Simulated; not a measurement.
The calculation used DFT PBE, scalar-relativistic, plane waves, PAW. Settings: cutoff 420 eV, Γ-centred meshes spaced at most about 0.3 Å⁻¹, and about 0.25 Å⁻¹ or finer for metals (2π included), Gaussian smearing. No spin polarisation.

All energies are static (0 K, no zero-point motion).

Question: Which of these relaxed structures of BPd3 is the lowest in energy?
1.

```
B Pd
1.0
     4.80268    0.00000    0.00000
     0.00000    4.80268    0.00000
     0.00000    0.00000    4.80268
B Pd
2 6
Direct
  0.00000 0.00000 0.00000
  0.50000 0.50000 0.50000
  0.00000 0.50000 0.25000
  0.00000 0.50000 0.75000
  0.25000 0.00000 0.50000
  0.75000 0.00000 0.50000
  0.50000 0.75000 0.00000
  0.50000 0.25000 0.00000
```

2.

```
B Pd
1.0
     5.51666    0.00000    0.00000
     0.00000    7.69713    0.00000
     0.00000    0.00000    4.88858
B Pd
4 12
Cartesian
  4.8997 1.9243 2.1217
  3.3753 5.7728 4.5660
  2.1414 1.9243 0.3226
  0.6169 5.7728 2.7669
  0.2208 1.9243 4.1101
  2.5375 5.7728 1.6658
  2.9791 1.9243 3.2228
  5.2959 5.7728 0.7785
  0.9884 0.5556 1.5856
  1.7699 7.1416 4.0299
  3.7467 3.2930 0.8587
  4.5283 4.4041 3.3030
  4.5283 7.1416 3.3030
  3.7467 0.5556 0.8587
  1.7699 4.4041 4.0299
  0.9884 3.2930 1.5856
```

Answer: 2. The other, cell 1, lies 0.92 eV/atom higher. Forms: cell 2 Pnma; cell 1 A15 type, Pm-3n. Counting Pd atoms around B (those within 1.25 times the shortest such distance or 1.15 times the sum of covalent radii; the shortest distance is added where it is long for a bond): cell 2 has B 6; cell 1 has B 12 from 2.7 Å. Origin: cell 1, invented; cell 2, reached from a cell as deposited in COD, among other starts.

Cells relaxed within their symmetry can be saddle points. Some structure types and database cells were kept out of the candidates from the start, so a known form may be missing.
